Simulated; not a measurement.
Computed with DFT PBE, scalar-relativistic, plane waves, PAW. All cells share a 420 eV cutoff and Γ-centred k meshes spaced at most about 0.3 Å⁻¹ (about 0.25 or finer for metals, 2π included). No spin polarisation.

All energies are static (0 K, no zero-point motion).

Compare these two cells of Ti3Al, each relaxed at this level.

A.

```xyz
4
Lattice="2.9300 0.0000 0.0000 -1.4650 2.5375 0.0000 0.0000 0.0000 9.2321" Properties=species:S:1:pos:R:3 pbc="T T T"
Ti    1.4650    0.8458    0.0000
Ti    0.0000    1.6916    6.9283
Ti    0.0000    1.6916    2.3038
Al    1.4650    0.8458    4.6160
```

B.

```xyz
8
Lattice="5.7553 0.0000 0.0000 -2.8777 4.9842 0.0000 0.0000 0.0000 4.6543" Properties=species:S:1:pos:R:3 pbc="T T T"
Ti    4.2898    0.8461    1.1636
Ti    1.4122    4.1381    3.4907
Ti    2.8777    3.2920    1.1636
Ti   -1.4122    4.1381    3.4907
Ti    1.4655    0.8461    1.1636
Ti    0.0000    1.6922    3.4907
Al    0.0000    3.3228    1.1636
Al    2.8777    1.6614    3.4907
```

**Question.** Which would you expect to be lower, and how large is the difference?

**Answer.** B is lower, by 151 meV/atom. A has Ti and Al ordered on hcp sites, space group P-6m2 (No. 187), 17.2 Å³/atom and no gap on its mesh; B has the Ni3Sn (D0_19) type, space group P6_3/mmc (No. 194), 16.7 Å³/atom and no gap. Counting all near atoms (those within 1.25 times the shortest distance at each site), A and B both have Ti 12, Al 12. Origin: A, reached from a Materials Project cell; B, reached from a cell as deposited in COD, among other starts. Shaken at random and relaxed again, A came back.

The preference for B is a matter of chemical order rather than packing: both cells are close-packed with 12 near neighbours around every atom, but the neighbours differ in kind. In A the Al atoms fill a whole basal layer, so half the near neighbours of each Al are other Al atoms. In B every Al is surrounded by Ti alone. Ti–Al contacts are favoured in this alloy through hybridisation of Ti d with Al s and p states, and layering the Al gives up many of them, which probably accounts for most of the 151 meV/atom. The smaller volume of B, 16.7 against 17.2 Å³/atom, fits this stronger mixed bonding.

The order found agrees with experiment, where the D0_19 structure is the well-known α2 phase of Ti3Al. A's return after shaking suggests a local minimum, at least for distortions its small cell allows. Since A is itself a fully ordered arrangement, the difference does not measure the energy of ordering from the random hcp solid solution, nor give a disordering temperature.
